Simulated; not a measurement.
Cr₂N (space group P-31m) relaxed with several functionals (plane waves to 420 eV, scalar-relativistic PAW, no spin-orbit coupling, symmetry kept). The database cell has 9.97 Å³/atom; its temperature or method isn't stated, so the comparison with it is no error of the functional. No moments.

```json
{"functional": "PBE", "conventional cell": "a = 4.772 Å, b = 4.772 Å, c = 4.403 Å, α = 90.00°, β = 90.00°, γ = 120.00°", "V (Å³/atom)": "9.65", "against the database cell (%)": "-3.2", "gap on mesh (eV)": "0.00", "largest moment (μB)": "0.00"}
{"functional": "PBEsol", "conventional cell": "a = 4.720 Å, b = 4.720 Å, c = 4.356 Å, α = 90.00°, β = 90.00°, γ = 120.00°", "V (Å³/atom)": "9.34", "against the database cell (%)": "-6.3", "gap on mesh (eV)": "0.00", "largest moment (μB)": "0.00"}
{"functional": "PBE+D3(BJ)", "conventional cell": "a = 4.735 Å, b = 4.735 Å, c = 4.370 Å, α = 90.00°, β = 90.00°, γ = 120.00°", "V (Å³/atom)": "9.43", "against the database cell (%)": "-5.4", "gap on mesh (eV)": "0.00", "largest moment (μB)": "0.00"}
```

Spin polarisation was left out, and a magnetic state may lie lower.

Cost: 3 runs of about 15 core-minutes in all, on Arm Neoverse V1 (shared hosts).